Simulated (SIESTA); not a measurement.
Ta2CuN4 in SIESTA: the effect of functional

The system is Ta2CuN4, a slab with vacuum.

```xyz
7
Lattice="3.1360 0.0000 0.0000 -1.5680 2.7159 0.0000 0.0000 0.0000 22.4751" Properties=species:S:1:pos:R:3 pbc="T T T"
N     0.0000    0.0000    7.5000
Ta    0.0000    1.8106    8.3312
N     1.5680    0.9053    9.1624
Cu    1.5680    0.9053   11.2375
N     1.5680    0.9053   13.3127
Ta    0.0000    0.0000   14.1439
N     0.0000    1.8106   14.9751
```

Alike in all runs:

- Program: SIESTA 5.4.2
- Task: single point
- Basis: DZP (energy shift 0.003 Ry; two zetas on semicore shells)
- Grid cutoff: 800 Ry
- Energy shift: 0.003 Ry
- k mesh: 7 × 7 × 1
- Occupations: fermi-dirac, width 0.05 eV
- Spin: no spin polarisation

```csv
functional,potentials or basis,largest force (eV/Å)
LDA,PseudoDojo 0.4 standard (LDA files),?
PBEsol,PseudoDojo 0.4 standard (PBEsol files),7.37
AM05,PseudoDojo 0.4 standard (PBEsol files),7.32
WC,PseudoDojo 0.4 standard (PBEsol files),7.41
PBE,PseudoDojo 0.4 standard (PBE files),7.54
PW91,PseudoDojo 0.4 standard (PBE files),7.56
revPBE,PseudoDojo 0.4 standard (PBE files),7.55
RPBE,PseudoDojo 0.4 standard (PBE files),7.55
BLYP,PseudoDojo 0.4 standard (PBE files),7.84
```

Q: What does the run with functional LDA give?

A: Largest force 7.21 eV/Å.

Caveats: the run has no spin polarisation; the potentials were made for another functional, which shifts forces and pressure (some runs).

Run times: 9 timed runs behind this (inputs of 7 atoms) took 2.1 to 2.7 min of wall time each (median 2.4 min), on one thread of Arm Neoverse V1. Of these: BLYP single point, 2.1 min; PBE single point, 2.3 min; WC single point, 2.4 min; AM05 single point, 2.5 min; revPBE single point, 2.6 min; RPBE single point, 2.7 min. This isn't a like-for-like benchmark. The hosts were shared with other jobs.
